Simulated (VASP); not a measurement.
## LaN: equation of state with PBE

Crystal: LaN.

```xyz
2
Lattice="0.0000 2.6450 2.6450 2.6450 0.0000 2.6450 2.6450 2.6450 0.0000" Properties=species:S:1:pos:R:3 pbc="T T T"
La    0.0000    0.0000    0.0000
N     2.6450    2.6450    2.6450
```

```json
{
 "Program": "VASP 6.6.1",
 "Task": "equation of state",
 "Functional": "PBE",
 "Potentials or basis": "VASP PAW PBE potentials, release 64 (La, N)",
 "Cutoff": "520 eV",
 "k mesh": "9 × 9 × 9",
 "Occupations": "fermi-dirac, width 0.05 eV",
 "Spin": "no spin polarisation",
 "Further INCAR settings": "ALGO = Normal; EDIFF = 1e-07; NBANDS = 15"
}
```

```json
{
  "Equilibrium volume": "18.68 Å³/atom",
  "Bulk modulus": "121 GPa",
  "Pressure derivative of the bulk modulus": "4.2 (rough: it moves with the points fitted)"
}
```

Energy against volume, from the lowest point:
```
volume (Å³/atom)  energy (meV/atom)
          17.394              37.31
          17.764              17.89
          18.134               5.72
          18.504               0.00
          18.875               0.04
          19.245               5.30
          19.615              15.39
```

All runs of the series together: 2.9 min on 1 thread of Intel(R) Xeon(R) Platinum 8488C (Sapphire Rapids), with other jobs on the host.

Spin-orbit coupling is left out, which matters for the levels of La. Zero-point motion and thermal expansion aren't in these numbers.
